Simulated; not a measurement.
Structure optimisation: ytterbium, fcc

All numbers below come from an electronic-structure code, DFT, PBEsol, plane waves (420 eV) with PAW, scalar-relativistic. (PAW data from PBE, frozen cores regenerated.)

k-point mesh 10×10×10, Fermi-Dirac smearing 0.05 eV, starting moments 1.00 μB. Cell and atoms relax.

Starting structure:

```
CELL_PARAMETERS angstrom
0.00000 2.74310 2.74310
2.74310 0.00000 2.74310
2.74310 2.74310 0.00000
ATOMIC_POSITIONS crystal
Yb 0.00000 0.00000 0.00000
```

Question: What cell does the relaxation end in?

Answer: Fm-3m with a = 5.069 Å; 32.57 Å³ per atom against 41.28 at the start (-21.1 %).

Question: How much energy does the relaxation gain?

Answer: 107.9 meV per atom.

Path of the relaxation (the plane waves are chosen anew near the end, which can shift the energy a little):

| step | E − E(final) (meV/atom) | V (Å³/atom) | P (GPa) | max force (eV/Å) |
| --- | --- | --- | --- | --- |
| 0 | 107.93 | 41.281 | -3.32 | 0.000 |
| 1 | 45.45 | 37.920 | -2.46 | 0.000 |
| 2 | -1.32 | 32.496 | 0.12 | 0.000 |
| 3 | -1.29 | 32.706 | -0.02 | 0.000 |
| 4 | 0.03 | 32.706 | -0.09 | 0.000 |
| 5 | -0.04 | 32.569 | 0.00 | 0.000 |
| 6 | 0.00 | 32.569 | 0.00 | 0.000 |

Question: Which magnetic state does it end in?

Answer: non-magnetic.

Semilocal functionals delocalise ytterbium's f shell and shrink the cell.

The PBEsol relaxation behind this needed 9.1 s on 4 threads (processor not recorded). The program was a development build.
